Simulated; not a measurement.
# Zone-centre modes in ZnS

Computed with an electronic-structure code, DFT PBE, scalar-relativistic, plane waves, PAW. The runs took a 420 eV cutoff, a Γ-centred 8×8×8 mesh and Gaussian smearing (0.05 eV). No spin polarisation.

Reference structure (relaxed at this level):

```
Zn S
1.0
     0.00000    2.72156    2.72156
     2.72156    0.00000    2.72156
     2.72156    2.72156    0.00000
Zn S
1 1
Direct
  0.00000 0.00000 0.00000
  0.75000 0.75000 0.75000
```

Harmonic modes by finite displacements of 0.02 Å, without the LO–TO term.

Problem. At this geometry, is the structure stable against these modes?

Solution. Yes: no mode is imaginary beyond 10 cm⁻¹, and only the three translations lie near zero.

Problem. List the wavenumbers in cm⁻¹.

Solution. 0, 0, 0, 260, 260, 260.

Cost: 1 run of about 0.059 core-minutes, on AMD EPYC 9R45 (Zen 5) (shared hosts).